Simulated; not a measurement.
**Energy landscape near a HgF structure**

Method: DFT PBE, scalar-relativistic, plane waves, PAW.

Plane waves to 420 eV, a k mesh through Γ of 10×10×10 on the computed 4-atom cell and Gaussian smearing (0.02 eV); no spin polarisation.

Reference cell:

```xyz
4
Lattice="-1.8300 1.8300 5.4500 1.8300 -1.8300 5.4500 1.8300 1.8300 -5.4500" Properties=species:S:1:pos:R:3 pbc="T T T"
Hg    0.0000    0.0000    1.2099
Hg    0.0000    0.0000    9.6901
F     0.0000    0.0000    3.5207
F     0.0000    0.0000    7.3793
```

Each variant moves atoms of this cell by the vectors given, if any (Å), and then applies a symmetric strain (tensor components, Cartesian axes). The reference cell isn't relaxed at this level. Energies are per atom at zero smearing, counted from the lowest variant. Pressure is positive in compression.

1. strain (xx yy zz yz xz xy, %) 0.89 0.89 -0.61 0.00 0.00 0.00; moves: Hg1 (0.000, 0.000, -0.034); Hg2 (0.000, 0.000, 0.034); F3 (0.000, 0.000, 0.026); F4 (0.000, 0.000, -0.026)
2. strain (xx yy zz yz xz xy, %) 0.45 0.65 1.21 1.70 -2.00 -0.40; moves: Hg1 (-0.012, 0.015, 0.006); Hg2 (0.016, 0.032, -0.039); F3 (-0.057, 0.015, 0.000); F4 (0.052, -0.062, 0.033)
3. strain (xx yy zz yz xz xy, %) 4.66 4.66 3.16 0.00 0.00 0.00; moves: Hg1 (0.000, 0.000, 0.084); Hg2 (0.000, 0.000, -0.084); F3 (0.000, 0.000, -0.014); F4 (0.000, 0.000, 0.014)

```json
{"variant": "1", "ΔE (meV/atom)": "115.4", "P (GPa)": "5.42", "largest force (eV/Å)": "4.67", "gap on mesh (eV)": "1.51", "space group": "I4/mmm"}
{"variant": "2", "ΔE (meV/atom)": "?", "P (GPa)": "?", "largest force (eV/Å)": "?", "gap on mesh (eV)": "?", "space group": "?"}
{"variant": "3", "ΔE (meV/atom)": "0.0", "P (GPa)": "-3.39", "largest force (eV/Å)": "0.60", "gap on mesh (eV)": "1.06", "space group": "I4/mmm"}
```

Question: Give the withheld rows.

Answer:
```
variant  ΔE (meV/atom) P (GPa) largest force (eV/Å) gap on mesh (eV) space group
      2           14.2     1.50                  1.41              1.17           P1
```

Spin-orbit coupling is left out, which matters for the bands of heavy elements.

Timing: 3 timed runs behind this (PBE single point; inputs of 4 atoms) took 25 s to 3.6 min of wall time each, on one thread (processor not recorded). Launch command: `dft run input.yaml --threads 1 --pin off --max-ram 1331MiB --backend cpu --events-out ev --progress --plain --runs-dir out`. The program was a development build.
